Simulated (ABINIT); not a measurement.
Crystal: HfW2.

```
CELL_PARAMETERS angstrom
0.00000 2.37353 6.90096
1.61820 0.00000 6.90096
1.61820 2.37353 0.00000
ATOMIC_POSITIONS crystal
W 0.67328 0.67328 0.32672
W 0.32672 0.32672 0.67328
Hf 0.00000 0.00000 0.00000
```

The cell comes from a database or a generator and needn't be the stable form of this composition.

* Program: ABINIT 10.8.3 (patched build)
* Task: single point
* Functional: PBE
* Potentials or basis: JTH PAW PBE v2.0
* Cutoff: 517 eV
* k mesh: 10 × 10 × 10
* Occupations: fermi-dirac, width 0.05 eV
* Spin: no spin polarisation

On this cell: pressure -0.3 GPa; largest force 0.059 eV/Å; band gap on the k mesh none (metal or under the smearing width).

The same run follows on a disturbed copy (atoms moved at random, drawn with an rms of 0.05 Å):

```
CELL_PARAMETERS angstrom
0.00000 2.37353 6.90096
1.61820 0.00000 6.90096
1.61820 2.37353 0.00000
ATOMIC_POSITIONS crystal
W 0.67848 0.67771 0.31521
W 0.33564 0.31881 0.66952
Hf 0.98473 0.01606 0.00405
```

What does the disturbed cell give?

The energy (extrapolated to zero smearing) moves by +10.0 meV/atom; pressure 1.2 GPa; largest force 0.738 eV/Å; band gap on the k mesh none (metal or under the smearing width).

Forces in eV/Å, atoms in the order of the input:
```
W    0.072  0.124 -0.724
W    0.195 -0.205  0.435
Hf  -0.267  0.081  0.289
```

Stress tensor (GPa, compression positive):
```
 1.88  0.05 -0.01
 0.05  0.42 -0.49
-0.01 -0.49  1.35
```

Timing: of two timed runs behind this (PBE single point; inputs of 3 atoms), the shorter took 15 min of wall time and the longer 21 min, on one thread of Arm Neoverse V2. Launch command: `abinit run.abi > log 2>&1`. The hosts were shared with other jobs, which can slow a run.
